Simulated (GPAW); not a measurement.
## TbP in GPAW: convergence with k mesh

Input of the first run (k mesh 2 × 2 × 2); the others differ in this setting and in those tied to it:

The input run.py:

```python
from ase.dft.bandgap import bandgap
from ase.io import read, write
from ase.units import GPa
from gpaw import GPAW, PW

atoms = read('POSCAR')
atoms.set_initial_magnetic_moments([6.0, 0.0])

calc = GPAW(mode=PW(800),
            xc='LDA',
            kpts={'size': (2, 2, 2), 'gamma': True},
            occupations={'name': 'fermi-dirac', 'width': 0.05},
            nbands=25,
            convergence={'density': 1e-05, 'energy': 1e-05},
            maxiter=100,
            txt='gpaw.txt')
atoms.calc = calc
energy = atoms.get_potential_energy()
forces = atoms.get_forces()
stress = atoms.get_stress()
calc.write('gs.gpw')
write('result.traj', atoms)
print(f'Energy: {energy:.6f} eV')
print('Forces (eV/A):')
print(forces.round(4))
print('Stress (GPa):', (stress / GPa).round(3))
print('Moments:', calc.get_magnetic_moments().round(3))
print('Fermi level:', round(calc.get_fermi_level(), 4), 'eV')
print(f'Gap: {bandgap(calc)[0]:.4f} eV, direct: {bandgap(calc, direct=True)[0]:.4f} eV')
```

The input POSCAR:

```
TbP
1.0
    0.0000000000      2.8440000000      2.8440000000
    2.8440000000      0.0000000000      2.8440000000
    2.8440000000      2.8440000000      0.0000000000
Tb P
1 1
Direct
    0.0000000000      0.0000000000      0.0000000000
    0.5000000000      0.5000000000      0.5000000000
```

Potentials or basis: the program's PAW data sets (release 1.2.1) made for this functional, pw.

Run with:

```sh
$ OMP_NUM_THREADS=1 python run.py
```

Hardware: 1 thread of Arm Neoverse V1 (shared host).

Task: The values tried are 2 × 2 × 2, 3 × 3 × 3, 4 × 4 × 4, 5 × 5 × 5, 6 × 6 × 6, 7 × 7 × 7, 9 × 9 × 9, 11 × 11 × 11, loosest first. From which on does the largest site moment stay within 0.02 μB of the tightest run that finished?

Result: From 4 × 4 × 4 on.

```
      k mesh  energy less the tightest run, at zero smearing (meV/atom)  pressure (GPa)  largest site moment (μB)  SCF cycles  CPU time (s)  peak memory (GiB)
   2 × 2 × 2                                                     349.70           -8.24                      5.84          18            22                0.2
   3 × 3 × 3                                                      65.68           -6.19                      5.89          18            26                0.2
   4 × 4 × 4                                                      13.51           -5.66                      5.84          17            42               0.21
   5 × 5 × 5                                                       3.75           -5.89                      5.86          17            51               0.21
   6 × 6 × 6                                                       2.11           -5.90                      5.85          16            72               0.22
   7 × 7 × 7                                                       1.35           -5.81                      5.84          16            83               0.24
   9 × 9 × 9                                                       0.30           -5.85                      5.84          16           140               0.27
11 × 11 × 11                                                       0.00           -5.83                      5.84          16           220               0.32
```

Against the tightest run, the energy stays within 1 meV/atom from 9 × 9 × 9 on; the pressure stays within 0.1 GPa from 5 × 5 × 5 on. Meshes of other sizes hit other points, so gaps and Fermi surfaces needn't settle smoothly. The tightest run that finished is the yardstick and may itself not be fully converged.

Caveat, for the tightest run too: one-centre terms of the f shell are cut off; the magnetic or orbital state may not be the lowest; spin-orbit coupling is left out, which moves the levels of the heavy elements; without U or exact exchange the f levels are misplaced, which can close gaps and shift moments and volumes. The state reached can hang on the start; a lower one may exist.
